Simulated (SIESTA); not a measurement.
# TiAs in SIESTA: the effect of functional

Crystal: TiAs.

```
As Ti
1.0
     3.68019    0.00000    0.00000
    -1.84009    3.18714    0.00000
     0.00000    0.00000    6.02367
As Ti
2 2
Direct
  0.33333 0.66667 0.25000
  0.66667 0.33333 0.75000
  0.00000 0.00000 0.00000
  0.00000 0.00000 0.50000
```

The cell is a database's computed one.

Alike in all runs:

| Property | Result |
| --- | --- |
| Program | SIESTA 5.4.2 |
| Task | band structure |
| Basis | DZP (energy shift 0.003 Ry; two zetas on semicore shells) |
| Grid cutoff | 800 Ry |
| Energy shift | 0.003 Ry |
| k mesh | 8 × 8 × 5 |
| Occupations | fermi-dirac, width 0.05 eV |
| Spin | no spin polarisation |

| functional | potentials or basis | pressure (GPa) |
| --- | --- | --- |
| AM05 | PseudoDojo 0.4 standard (PBEsol files) | -2.2 |
| BLYP | PseudoDojo 0.4 standard (PBE files) | 7.8 |
| vdW-DF-cx | PseudoDojo 0.4 standard (PBE files) | ? |

**Question.** What does the run with functional vdW-DF-cx give?

**Answer.** Pressure -0.4 GPa.

Caveats: the potentials were made for another functional, which shifts forces and pressure; the basis of atomic orbitals isn't converged, which shifts pressures, moduli and gaps.

Wall times with 4 atoms in the input: BLYP band structure, 2.1 min; AM05 band structure, 2.2 min; vdW-DF-cx band structure, 2.9 min. They ran on one thread of Arm Neoverse V2. Launch command: `siesta TiAs.fdf > TiAs.out 2>&1`. This isn't a like-for-like benchmark. The hosts were shared with other jobs, which can slow a run.
